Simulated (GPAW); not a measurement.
Runs of GPAW 26.7.0 on MgAl2C2. The structure is trigonal, space group P-3m1 (No. 164). Conventional cell: a = 3.377 Å, b = 3.377 Å, c = 5.817 Å, α = 90.00°, β = 90.00°, γ = 120.00°. Al (site symmetry 3m) is surrounded by 4 C at 2.06 to 2.08 Å. Mg (site symmetry -3m) has 6 C at 2.49 Å as nearest neighbours. C (site symmetry 3m) has 4 Al at 2.06 to 2.08 Å as nearest neighbours. 

| level | potentials or basis | eigensolver | gap on the mesh (eV) | pressure (GPa) | largest force (eV/Å) |
| --- | --- | --- | --- | --- | --- |
| BLYP | PAW data sets generated in the run's folder for this functional, pw | davidson | (d) | 5.2 | 3.15 |
| LDA | the program's PAW data sets (release 1.2.1) made for this functional, pw | - | 1.63 | -3.2 | (b) |
| revPBE | the program's PAW data sets (release 1.2.1) made for this functional, pw | - | 1.66 | (a) | 3.12 |
| PBEsol | PAW data sets generated in the run's folder for this functional, pw | - | (c) | 1.1 | 3.07 |
| RPBE | the program's PAW data sets (release 1.2.1) made for this functional, pw | - | 1.66 | 6.7 | 3.13 |

Alike in all rows: task band structure; no spin polarisation; cell as given; k mesh 7 × 7 × 4; cutoff (eV) 800; smearing fermi-dirac 0.05 eV.

Task: Fill in the values left out.

Result: (a) 6.0; (b) 3.03; (c) 1.58; (d) 1.95.

Caveats: forces of over 1 eV/Å show positions far from the minimum, so gaps and moduli don't describe the material at rest.

A k mesh can miss the band edges.

Runs at the PBE level aren't shown here.

Wall-clock times with 5 atoms in the input: revPBE band structure, 1.7 min; PBEsol band structure, 1.7 min; BLYP band structure, 1.8 min; RPBE band structure, 1.8 min; LDA band structure, 1.8 min. They ran on one thread of AMD EPYC 7R43 (Zen 3). Each time covers all that its run computed. The hosts were shared with other jobs.
